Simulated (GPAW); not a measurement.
The system is B2W.

```
CELL_PARAMETERS angstrom
3.02000 0.00000 0.00000
-1.51000 2.61540 0.00000
0.00000 0.00000 3.05000
ATOMIC_POSITIONS crystal
W 0.00000 0.00000 0.00000
B 0.66667 0.33333 0.50000
B 0.33333 0.66667 0.50000
```

- Program: GPAW 26.7.0
- Task: relaxation of cell and atoms
- Functional: PBEsol
- Dispersion: D3(BJ)
- Potentials or basis: PAW data sets generated in the run's folder for this functional
- Cutoff: 800 eV
- Basis: pw
- k mesh: 7 × 7 × 6
- Occupations: fermi-dirac, width 0.05 eV
- Spin: no spin polarisation

At the start: pressure 20.0 GPa; volume 8.03 Å³/atom.

Problem. Where does the relaxation end?

Solution. Over 8 steps the energy falls by 37.5 meV/atom and the volume is 8.46 Å³/atom (+5.3 %); space group P6/mmm (No. 191, to 0.05 Å).

The path:
```
step  energy change (eV)  largest force (eV/Å)  pressure (GPa)  volume (Å³)
   1              0.0000                0.0000           19.97        24.09
   2             -0.0432                0.0000           13.79        24.44
   3             -0.0969                0.0000           -0.75        25.37
   4             -0.0997                0.0000           -1.78        25.44
   5             -0.1070                0.0000           -2.83        25.54
   6             -0.1111                0.0000           -1.90        25.49
   7             -0.1123                0.0000           -0.51        25.40
   8             -0.1124                0.0000           -0.10        25.37
```

Final structure:
```xyz
3
Lattice="3.0186 0.0000 0.0000 -1.5093 2.6142 0.0000 0.0000 0.0000 3.2146" Properties=species:S:1:pos:R:3 pbc="T T T"
W     0.0000    0.0000    0.0000
B     1.5093    0.8714    1.6073
B     0.0000    1.7428    1.6073
```

Caveat: the real-space grid changes only in steps as the cell moves; pairwise dispersion overbinds metals, which lowers pressure and volume.

The PBEsol+D3(BJ) cell relaxation behind this (3 atoms in its input) needed 58 s of wall time on one thread of Intel Xeon 6975P-C (Granite Rapids). The host was shared, so the time is rough.
